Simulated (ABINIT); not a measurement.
Runs of ABINIT 10.8.3 (patched build) on WO3. The structure is cubic, space group Pm-3m (No. 221). Conventional cell: a = 3.806 Å, b = 3.806 Å, c = 3.806 Å, α = 90.00°, β = 90.00°, γ = 90.00°. Around W (site symmetry m-3m) lie 6 O at 1.90 Å. Around O (site symmetry 4/mmm) lie 2 W at 1.90 Å. The cell comes from a database or a generator and needn't be the stable form of this composition.

```tsv
task	level	potentials or basis	cutoff (eV)	fine-grid cutoff	gap on the mesh (eV)	pressure (GPa)	V0 of scaled cells (Å³/atom)	B0 (GPa)
band structure	TB-mBJ	JTH PAW LDA v2.0	762	1360.57 eV	1.74	-	-	-
equation of state	PBEsol	JTH PAW PBE v2.0	626	1224.51 eV	-	-	(b)	246
band structure	PBEsol	JTH PAW PBE v2.0	626	1224.51 eV	(c)	0.0	-	-
band structure	LDA	JTH PAW LDA v2.0	626	1224.51 eV	0.56	-6.2	-	-
band structure	r2SCAN	JTH PAW PBE v2.0	762	1360.57 eV	(a)	-2.2	-	-
equation of state	LDA	JTH PAW LDA v2.0	626	1224.51 eV	-	-	13.46	(d)
```

Alike in all rows: no spin polarisation; cell as given; k mesh 7 × 7 × 7; smearing fermi-dirac 0.05 eV.

Fill in the values left out.

(a) 0.98; (b) 13.81; (c) 0.60; (d) 260.

Caveats: the atomic spheres overlap; the PAW data sets were made with another functional, which shifts forces and pressure a little (some runs); spin-orbit coupling is left out, which moves the levels of the heavy elements (some runs); pressures at fixed basis lie under the slope of the energies (some runs); the constant c of TB-mBJ comes from the pseudo density here, which moves gaps by up to 0.3 eV between sets of potentials (some runs).

A k mesh can miss the band edges, and the runs leave out spin-orbit coupling on W.

Runs at the PBE level aren't shown here.

Wall-clock times with 4 atoms in the input: LDA band structure, 53 s; PBEsol band structure, 72 s; LDA equation of state, 4.1 min; r2SCAN band structure, 4.1 min; PBEsol equation of state, 5.8 min; TB-mBJ band structure, 16 min. They ran on one thread of Arm Neoverse N1 or Intel Xeon Platinum 8488C (Sapphire Rapids). Launch command: `abinit run.abi > log 2>&1`. The times give a sense of scale, and aren't a controlled comparison. The hosts were shared, so the times are rough.
